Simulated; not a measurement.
SrSeO3, a database entry at a rescaled volume

```xyz
10
Lattice="6.5285 0.0000 0.0000 0.0000 5.4401 0.0000 -1.3252 0.0000 4.2237" Properties=species:S:1:pos:R:3 pbc="T T T"
Sr    4.1201    1.3600    1.4669
Sr    1.0832    4.0801    2.7568
Se    0.9377    1.3600    0.2699
Se    4.2656    4.0801    3.9538
O    -0.1868    1.3600    2.8447
O     5.3901    4.0801    1.3790
O     1.9149    2.6412    0.7362
O     3.2884    5.3612    3.4875
O     3.2884    2.7989    3.4875
O     1.9149    0.0789    0.7362
```

The numbers come from plane-wave PAW DFT: PBE, no spin polarisation, 420 eV, 4×5×6 Γ-centred k points, fermi-dirac occupations (width 0.1 eV). Nothing was relaxed.

Question: Which element gives electrons and which takes them?

Answer: Bader charges in e: Sr +1.65, Se +1.99, O -1.22. In the mean Se gives up most and O takes most.

Question: Metal or insulator? Give the gap.

Answer: The gap is 3.92 eV, direct at the points sampled. A semilocal functional usually gives too small a gap.

Question: What do density and ELF say about some of the short contacts?

Answer: Se–O at 1.66 Å: least valence density 1.56 e/Å³ and ELF 0.71 there, a shared, covalent-like contact. Sr–O at 2.61 Å: least valence density 0.19 e/Å³ and ELF 0.08 there, a closed-shell (ionic or weak) contact. These are pseudo-fields; inside the PAW spheres they differ from the all-electron ones.

Question: Which orbitals make up the band edges?

Answer: Within 0.7 eV of the edges, the states project mainly on O p (76 %) below the gap and on Se p (48 %) and O p (31 %) above it.

Question: Is the cell too large or too small?

Answer: The pressure is 8.8 GPa (compression positive), so with the atoms held at these fractions the cell would first expand; the forces are large, so a full relaxation may end otherwise. The principal stresses 5.9, 9.7, 10.7 GPa differ, so its shape would change too.

Origin: a database entry at a rescaled volume. 

The run behind this (10 atoms in its input) took 78 s of wall time on one thread (processor not recorded). The program was a development build.
